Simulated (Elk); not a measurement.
The geometry is COD entry 1538573, unchecked; take it as a test cell.

An all-electron run of YbS with Elk.

These are results of Elk 11.2.3 with local patches, DFT, PBE, all-electron APW+lo, Dirac cores, scalar-relativistic bands, not measurements. Elk works in atomic units (hartree, bohr). Against the base run: k mesh [7, 7, 7].

```
tasks
  0
  110
  115

xctype
  20

rgkmax
  8.0

gmaxvr
  16.0

lmaxapw
  10

lmaxo
  8

lmaxi
  3

nrmtscf
  2.0

nempty
  8

epspot
  1e-06

epsengy
  1e-05

maxscl
  120

hmaxvr
  6.0

swidth
  0.001

tforce
  .true.

sppath
  './'

avec
  0.00000000000 5.36398760475 5.36398760475
  5.36398760475 0.00000000000 5.36398760475
  5.36398760475 5.36398760475 0.00000000000

atoms
  2
  'Yb.in'
  1
  0.500000000000 0.500000000000 0.500000000000   0.000 0.000 0.000
  'S.in'
  1
  0.000000000000 0.000000000000 0.000000000000   0.000 0.000 0.000

ngridk
  7 7 7
```

The last loops of INFO.OUT:

```


┌──────────────────┐
│ Loop number : 20 │
└──────────────────┘

Energies :
 Fermi                       :     0.25786252308838
 sum of occupied eigenvalues :     -8827.9400660951
 electron kinetic            :      16039.628108955
 core electron kinetic       :      15581.261449024
 Coulomb                     :     -30194.504600650
 Coulomb potential           :     -24448.887349694
 nuclear-nuclear             :     -1215.5392796457
 electron-nuclear            :     -33529.104451167
 Hartree                     :      4550.1391301629
 Madelung                    :     -17970.060925803
 xc potential                :     -418.68082535525
 exchange                    :     -315.61178461590
 correlation                 :     -4.7951666155344
 electron entropic           :    -0.11881963308878E-03
 total energy                :     -14475.283561747

Density of states at Fermi energy :    24.74956742
 (states/Hartree/unit cell)

Estimated indirect band gap :   0.3082554319E-02
 from k-point 5 to k-point 1
Estimated direct band gap   :   0.8531884285E-02
 at k-point 1

Charges :
 core                        :    56.00000000
 valence                     :    30.00000000
 interstitial                :    3.037348474
 muffin-tins (core leakage)
  species : 1 (Yb)
   atom 1                    :    68.37038997     (  0.7467205663E-06)
  species : 2 (S)
   atom 1                    :    14.59226155     (  0.7039412770E-04)
 total in muffin-tins        :    82.96265153
 total calculated charge     :    85.99975580
 total charge                :    86.00000000
 error                       :   0.2442026583E-03

RMS change in Kohn-Sham potential (target) :   0.5213155324E-07 (  0.1000000000E-05)
Absolute change in total energy (target)   :   0.3749373718E-05 (  0.1000000000E-04)

Convergence targets achieved

┌──────────────────┐
│ Loop number : 21 │
└──────────────────┘

Energies :
 Fermi                       :     0.25786255235843
 sum of occupied eigenvalues :     -8827.9400637894
 electron kinetic            :      16039.628109025
 core electron kinetic       :      15581.261450309
 Coulomb                     :     -30194.504598992
 Coulomb potential           :     -24448.887351820
 nuclear-nuclear             :     -1215.5392796457
 electron-nuclear            :     -33529.104445711
 Hartree                     :      4550.1391263647
 Madelung                    :     -17970.060923082
 xc potential                :     -418.68082099434
 exchange                    :     -315.61178451522
 correlation                 :     -4.7951666122779
 electron entropic           :    -0.11881965128680E-03
 total energy                :     -14475.283559914

Density of states at Fermi energy :    24.74956985
 (states/Hartree/unit cell)

Estimated indirect band gap :   0.3082554121E-02
 from k-point 5 to k-point 1
Estimated direct band gap   :   0.8531882951E-02
 at k-point 1

Charges :
 core                        :    56.00000000
 valence                     :    30.00000000
 interstitial                :    3.037348478
 muffin-tins (core leakage)
  species : 1 (Yb)
   atom 1                    :    68.37038997     (  0.7467217031E-06)
  species : 2 (S)
   atom 1                    :    14.59226155     (  0.7039412542E-04)
 total in muffin-tins        :    82.96265152
 total calculated charge     :    85.99975580
 total charge                :    86.00000000
 error                       :   0.2442026296E-03

┌──────────────────────────────┐
│ Self-consistent loop stopped │
└──────────────────────────────┘

Warning : forces by one radial function for each l from d on (see nxlo)

Wrote STATE.OUT

Warning : forces can be off the total's slope at a low rgkmax or by a GGA

Forces :
 species :    1 (Yb)
  atom :    1
   Hellmann-Feynman          :     0.00000000    0.00000000   -0.00000000
   IBS                       :    -0.00000000   -0.00000000    0.00000000
   total force               :     0.00000000   -0.00000000    0.00000000
   total magnitude           :     0.00000000
 species :    2 (S)
  atom :    1
   Hellmann-Feynman          :     0.00000000   -0.00000000    0.00000000
   IBS                       :    -0.00000000    0.00000000   -0.00000000
   total force               :    -0.00000000    0.00000000   -0.00000000
   total magnitude           :     0.00000000
```

Elk prints its gap estimates for metals too, where they mean nothing.

Semilocal functionals without a Hubbard term describe localised f shells poorly; where the shell is localised, the real material differs.

The Elk run behind this (2 atoms in its input) took 57 s (wall time) on one thread (processor not recorded).
